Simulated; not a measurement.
# CrTe2: relaxing the atoms, single point and relaxing cell and atoms

Aim: for CrTe2, 3 runs in a chain (relaxing the atoms, single point and relaxing cell and atoms).

Program: an electronic-structure code. Level of theory: DFT PBEsol, scalar-relativistic, plane waves, PAW. These are calculated values, not measurements.

**Measured values to compare with.**

1T-CrTe₂ is built of layers of edge-sharing CrTe₆ octahedra, covalently bonded within each layer and held to one another mainly by van der Waals forces. In epitaxial films grown by molecular-beam epitaxy on sapphire (0001), electron microscopy (HAADF-STEM), with the sapphire lattice as reference, gives a = 3.93 ± 0.06 Å and c = 6.02 ± 0.05 Å [2]. This a is larger than the 3.8 Å or so usual for the bulk, so it describes the supported film and not the free crystal. X-ray analysis of the films points to little or no intercalated chromium [2].

The layers are ferromagnetic, but the easy direction differs between samples. Millimetre-sized grains, made by removing potassium from KCrTe₂, have a Curie temperature of 320 K and an in-plane easy axis at all temperatures studied, by SQUID magnetometry [1]. A film 12 unit cells thick on sapphire has an out-of-plane easy axis, read from the hysteresis of its anomalous Hall effect at low temperature [2]. Thickness and strain may both contribute to the difference.

Photoemission from an uncapped, slightly oxidised film of 18 unit cells places Te 3d₅/₂ at 572.0 eV, Te 3d₃/₂ at 582.4 eV, Cr 2p₃/₂ at 573.5 eV and Cr 2p₁/₂ at 582.7 eV, with C 1s set to 284.8 eV [2]. The Te and Cr lines overlap, which makes the chromium positions dependent on the fit.

Sources

[1] "Stability of the In-Plane Room Temperature van der Waals Ferromagnet Chromium Ditelluride and Its Conversion to Chromium-Interleaved CrTe$_2$ Compounds" (2023, arXiv:2301.09127)
[2] "ZrTe2/CrTe2: an epitaxial van der Waals platform for spintronics" (2022, doi:10.1038/s41467-022-30738-1)

The values used for the comparison:

From “Room-temperature intrinsic ferromagnetism in epitaxial CrTe2 ultrathin films”, 2021, pmc:8093203, for a bulk crystal of CrTe2: lattice constant a 3.79 Å.

The runs below are set against these values where they give the same quantity.

## 1. The starting structure

It takes space group P-3m1 (No. 164, trigonal). Conventional cell: a = 3.930 Å, b = 3.930 Å, c = 6.130 Å, α = 90.00°, β = 90.00°, γ = 120.00°. Around Cr (site symmetry -3m) lie 6 Te at 2.75 Å. Around Te (site symmetry 3m) lie 3 Cr at 2.75 Å.

As a file:

```xyz
3
Lattice="3.9300 0.0000 0.0000 -1.9650 3.4035 0.0000 0.0000 0.0000 6.1300" Properties=species:S:1:pos:R:3 pbc="T T T"
Cr    0.0000    0.0000    0.0000
Te    0.0000    2.2690    1.5601
Te    1.9650    1.1345    4.5699
```

## 2. Relaxing the atoms: CrTe2, moments +

Contents of input.yaml:

```yaml
crystal:
  lattice:
    - [3.93, 0.0, 0.0]
    - [-1.965, 3.4034798369, 0.0]
    - [0.0, 0.0, 6.13]
  atoms:
    - { symbol: Cr, position: [0.0, 0.0, 0.0], spin: 3.0 }
    - { symbol: Te, position: [0.3333333333, 0.6666666667, 0.2545] }
    - { symbol: Te, position: [0.6666666667, 0.3333333333, 0.7455] }
magnetization:
  spin_polarized: true
scf:
  occupations: { method: fermi_dirac, width: 0.05 }
output:
  forces: true
  stress: true
  populations: true
hamiltonian:
  xc: pbesol
relax:
  f_tol: 0.005
kpoints:
  mp_grid: { grid: [16, 16, 10] }
```

Launch:

```bash
> dft run input.yaml --threads 4 --pin off --max-ram 8192MiB --backend cpu --events-out ev --progress --plain --runs-dir out
```

Output, cut to the lines that bear on the results:

```text
Warning: output.stress: scf.convergence.dr2_threshold = 2.5e-8 eV (the default of a walk held to its f_tol) is looser than the 3e-10 eV advised for a printed stress (1e-10 eV for each atom of the cell: 3). What an SCF threshold leaves in a stress goes as its square root, and in the free [...]
Warning: RAYON_NUM_THREADS=4 ignored (pool sized by the plan → 4); use --threads N
[...]
Pseudopotentials: kind: paw
Pseudopotential: Cr, paw, valence charge 14, recommended cutoff 420 eV (normal), Cr.paw
Pseudopotential: Te, paw, valence charge 16, recommended cutoff 420 eV (normal), Te.paw
Functional definition: PBEsol
[...]
Crystal: 3 atoms, lattice volume = 81.993 Å³
Basis set: ecut = 420 eV, 1641 PW (Γ), exchange–correlation on 54×54×90 points (8 copies of the dense FFT grid, shifted against one another)
Bands: 30, of which v1, the nominal top of the filled ones, is band 23 counted from 1 (22 counted from 0)
Symmetry: 12 space group operations
Space group: P-3m1 (ITA 164), of the structure as read, at distance tolerance 4.3e-5 Å
Magnetic group: BNS 164.85 (UNI 1315), of the structure as read, at distance tolerance 4.3e-5 Å
k-points: 264 of 2560
[...]
Starting moments: Σ|m| = 3 μB on 1 of 3 sites
[...]
SCF iter   1: F=—  HF=-17153.059710 eV  |F-HF|=—  |Δ(HF+E_count)|=         —  Δρ=4.24e-2 (↑4.24e-2 ↓3.26e-2)  dr2=4.62e0  dr2_m=1.02e-1  M=2.367 μB ∫|m|=3.095 μB  β_m=0.30  ethr=3.10e-3  ⟨swp⟩=6.4  Hψ=68136  notcnv=0
[...]
spin=Collinear: Kerker preconditioning applied to the charge; magnetization (m = ρ↑ − ρ↓) channel mixes plain (no charge-response kernel on spin).
[...]
NSCF: frozen V_eff on 264 k-points
[...]
SCF converged after 7 iterations
Magnetization: 2.5310 μB (24.2655 up, 21.7345 down)
Absolute magnetization: 3.4619 μB (∫|ρ↑−ρ↓|, with the PAW one-centre terms)
Spin contamination: 0.2578 ħ² per cell (⟨S²⟩ above its minimum at these occupations)
Per-site moments (μB) at R_I (Å): [(2.7373397735768825, 1.114892994755996), (-0.1412231861350288, 1.1148929947559962), (-0.14122318613502874, 1.114892994755996)]
Free energy (F): -17152.543268 eV
[...]
E sigma→0 (E₀):  -17152.536579 eV
Entropy (-TS):   -0.013376 eV (-4.459 meV/atom)
Fermi energy:    9.198039 eV
[...]
--- Forces (eV/Å), atoms counted from 1 ---
  atom   1  Cr     0.00000000     0.00000000     0.00000000
  atom   2  Te     0.00000000     0.00000000     0.00215837
  atom   3  Te     0.00000000    -0.00000000    -0.00215837
[...]
--- Stress (GPa, compression-positive) ---
       -4.301657      -0.000000       0.000000
       -0.000000      -4.301657       0.000000
        0.000000       0.000000      -2.383324
  P = ⅓ Tr σ = -3.6622 GPa (-36.622 kbar)
--- Band table (eV; the first three rows and the last of 528) ---
[...]
--- Relaxed structure (4 steps of the walk, 3 accepted, 0 SCFs on fresh bases) ---
  F+E_penalty+E_count = -17152.54326756 eV   max|allowed force component| = 2.158e-3 eV/Å
  atoms:
    - { symbol: Cr, position: [-1.3662184471165486e-34, 7.859317018857044e-36, -2.356358006999065e-35] }
    - { symbol: Te, position: [0.33333333333333326, 0.6666666666666665, 0.23956944472218772] }
    - { symbol: Te, position: [0.6666666666666665, 0.33333333333333326, 0.7604305552778123] }
--- Löwdin populations: 3 sites ---
  site symbol       q [e]    m [muB]
     0     Cr     13.6389     3.0396
     1     Te     16.0893    -0.2670
     2     Te     16.0893    -0.2670
  spilling = 0.003969 (of n_electrons = 46.000000)
```

Run time: 96 s. Hardware: 4 threads of Intel Xeon Platinum 8375C at 2.90GHz (Ice Lake), shared host; peak memory 1.4 GiB.

Step by step:

```
step  energy from step 1 (eV/cell)  largest force component (eV/Å)
   1                        0.0000                          0.5811
   2                        0.0269                          0.7579
   3                       -0.0538                          0.0257
   4                       -0.0539                          0.0022
```

Step 1 is the start. Step 2 was tried and not accepted.

Per atom:

```csv
atom,moment in the atom's sphere (μB),Löwdin electrons
Cr1,2.74,13.64
Te2,-0.14,16.09
Te3,-0.14,16.09
```

The Löwdin counts miss 0.18 of the 46 electrons, which the atomic orbitals do not span, so they are no charges.

## 3. Single point: mesh 18×18×11

It takes the final geometry of step 2: starting moments are set anew.

Contents of input.yaml:

```yaml
crystal:
  lattice:
    - [3.93, 0.0, 0.0]
    - [-1.965, 3.4034798369, 0.0]
    - [0.0, 0.0, 6.13]
  atoms:
    - { symbol: Cr, position: [0.0, 0.0, 0.0], spin: 3.0 }
    - { symbol: Te, position: [0.3333333333, 0.6666666667, 0.2395694447] }
    - { symbol: Te, position: [0.6666666667, 0.3333333333, 0.7604305553] }
magnetization:
  spin_polarized: true
scf:
  occupations: { method: fermi_dirac, width: 0.05 }
output:
  forces: true
  stress: true
  populations: true
  eigenstates:
    nscf_kmesh: { grid: [26, 26, 16] }
    top_band: c30
    magnetocrystalline_anisotropy: { directions: [[1, 0, 0], [0, 0, 1]] }
  write_density: true
  write_potential: true
  elf: true
  volumetric_format: npy
hamiltonian:
  xc: pbesol
kpoints:
  mp_grid: { grid: [18, 18, 11] }
```

Launch:

```bash
> dft run input.yaml --threads 4 --pin off --max-ram 8192MiB --backend cpu --events-out ev --progress --plain --runs-dir out
```

Output, cut to the lines that bear on the results:

```text
Warning: RAYON_NUM_THREADS=4 ignored (pool sized by the plan → 4); use --threads N
[...]
Pseudopotentials: kind: paw
Pseudopotential: Cr, paw, valence charge 14, recommended cutoff 420 eV (normal), Cr.paw
Pseudopotential: Te, paw, valence charge 16, recommended cutoff 420 eV (normal), Te.paw
Functional definition: PBEsol
[...]
Crystal: 3 atoms, lattice volume = 81.993 Å³
Basis set: ecut = 420 eV, 1641 PW (Γ), exchange–correlation on 54×54×90 points (8 copies of the dense FFT grid, shifted against one another)
Bands: 30, of which v1, the nominal top of the filled ones, is band 23 counted from 1 (22 counted from 0)
Symmetry: 12 space group operations
Space group: P-3m1 (ITA 164), of the structure as read, at distance tolerance 4.3e-5 Å
Magnetic group: BNS 164.85 (UNI 1315), of the structure as read, at distance tolerance 4.3e-5 Å
k-points: 357 of 3564
[...]
Starting moments: Σ|m| = 3 μB on 1 of 3 sites
[...]
Per-site moments (μB) at R_I (Å): [(2.7357026321396702, 1.1148929947255115), (-0.14293471307590014, 1.1148929947255115), (-0.14293471307590006, 1.1148929947255115)]
Free energy (F): -17152.542769 eV
[...]
E sigma→0 (E₀):  -17152.535908 eV
Entropy (-TS):   -0.013723 eV (-4.574 meV/atom)
Fermi energy:    9.197273 eV
[...]
--- Forces (eV/Å), atoms counted from 1 ---
  atom   1  Cr     0.00000000    -0.00000000     0.00000000
  atom   2  Te     0.00000000     0.00000000     0.00205674
  atom   3  Te     0.00000000    -0.00000000    -0.00205674
[...]
--- Stress (GPa, compression-positive) ---
       -4.293743      -0.000000      -0.000000
       -0.000000      -4.293743       0.000000
        0.000000       0.000000      -2.386346
  P = ⅓ Tr σ = -3.6579 GPa (-36.579 kbar)
--- Band table (eV; the first three rows and the last of 714) ---
[...]
--- Löwdin populations: 3 sites ---
  site symbol       q [e]    m [muB]
     0     Cr     13.6388     3.0381
     1     Te     16.0893    -0.2704
     2     Te     16.0893    -0.2704
  spilling = 0.003968 (of n_electrons = 46.000000)
```

It took 3.4 min on 4 threads of Intel Xeon Platinum 8375C at 2.90GHz (Ice Lake), shared host; peak memory 3.9 GiB.

By site:

```csv
atom,moment in the atom's sphere (μB),Löwdin electrons
Cr1,2.74,13.64
Te2,-0.14,16.09
Te3,-0.14,16.09
```

The Löwdin counts miss 0.18 of the 46 electrons, which the atomic orbitals do not span, so they are no charges.

Density in a lattice plane of the grid's cell (edges 3.93 and 6.13 Å, at 0.000 of the third edge), which holds Cr.

Values in e/Å³, 12 rows by 8 columns:
```
 6.64  2.17  0.29  0.20  0.20  0.20  0.29  2.17
 0.32  0.25  0.23  0.28  0.32  0.28  0.23  0.25
 0.09  0.11  0.18  0.30  0.38  0.30  0.18  0.11
 0.04  0.06  0.11  0.20  0.25  0.20  0.11  0.06
 0.02  0.03  0.05  0.09  0.11  0.09  0.05  0.03
 0.01  0.02  0.03  0.06  0.07  0.06  0.03  0.02
 0.02  0.03  0.05  0.09  0.11  0.09  0.05  0.03
 0.04  0.06  0.11  0.20  0.25  0.20  0.11  0.06
 0.09  0.11  0.18  0.30  0.38  0.30  0.18  0.11
 0.32  0.25  0.23  0.28  0.32  0.28  0.23  0.25
 6.64  2.17  0.29  0.20  0.20  0.20  0.29  2.17
22.80  7.23  0.38  0.16  0.14  0.16  0.38  7.23
```
Columns run along the first of these edges and rows up along the second, over one cell in 8 and 12 even steps from the bottom left corner. Atoms in the plane (fractional): Cr at (0.00, 0.00).

ELF in the same plane.

Values, 12 rows by 8 columns:
```
0.75 0.44 0.17 0.42 0.45 0.42 0.17 0.44
0.16 0.16 0.46 0.61 0.56 0.61 0.46 0.16
0.15 0.25 0.55 0.60 0.55 0.60 0.55 0.25
0.08 0.15 0.42 0.61 0.62 0.61 0.42 0.15
0.02 0.05 0.17 0.35 0.43 0.35 0.17 0.05
0.01 0.02 0.05 0.10 0.13 0.10 0.05 0.02
0.02 0.05 0.17 0.35 0.43 0.35 0.17 0.05
0.08 0.15 0.42 0.61 0.62 0.61 0.42 0.15
0.15 0.25 0.55 0.60 0.55 0.60 0.55 0.25
0.16 0.16 0.46 0.61 0.56 0.61 0.46 0.16
0.75 0.44 0.17 0.42 0.45 0.42 0.17 0.44
0.95 0.76 0.15 0.22 0.25 0.22 0.15 0.76
```
Columns run along the first of these edges and rows up along the second, over one cell in 8 and 12 even steps from the bottom left corner. Atoms in the plane (fractional): Cr at (0.00, 0.00).

Both are smooth fields of the valence electrons: close to the nuclei they are not physical.

Spin density (up less down) in a lattice plane of the grid's cell (edges 3.93 and 6.13 Å, at 0.000 of the third edge), which holds Cr.

Values in e/Å³, 12 rows by 8 columns:
```
 1.46  0.45  0.08  0.01 -0.01  0.01  0.08  0.45
 0.16  0.08  0.02 -0.01 -0.02 -0.01  0.02  0.08
 0.02  0.01  0.00 -0.02 -0.02 -0.02  0.00  0.01
 0.00  0.00 -0.01 -0.01 -0.02 -0.01 -0.01  0.00
 0.00  0.00  0.00  0.00  0.00  0.00  0.00  0.00
 0.00  0.00  0.00  0.00  0.00  0.00  0.00  0.00
 0.00  0.00  0.00  0.00  0.00  0.00  0.00  0.00
 0.00  0.00 -0.01 -0.01 -0.02 -0.01 -0.01  0.00
 0.02  0.01  0.00 -0.02 -0.02 -0.02  0.00  0.01
 0.16  0.08  0.02 -0.01 -0.02 -0.01  0.02  0.08
 1.46  0.45  0.08  0.01 -0.01  0.01  0.08  0.45
 4.39  1.44  0.15  0.02  0.00  0.02  0.15  1.44
```
Columns run along the first of these edges and rows up along the second, over one cell in 8 and 12 even steps from the bottom left corner. Atoms in the plane (fractional): Cr at (0.00, 0.00).

Maxima of ELF outside the ion cores: 0.75 beside Te, off the lines to its neighbours, 1.3 Å from Te; 0.70 on the Te–Cr line, 1.3 Å from Te.

(Continued in part 2 of 2.)
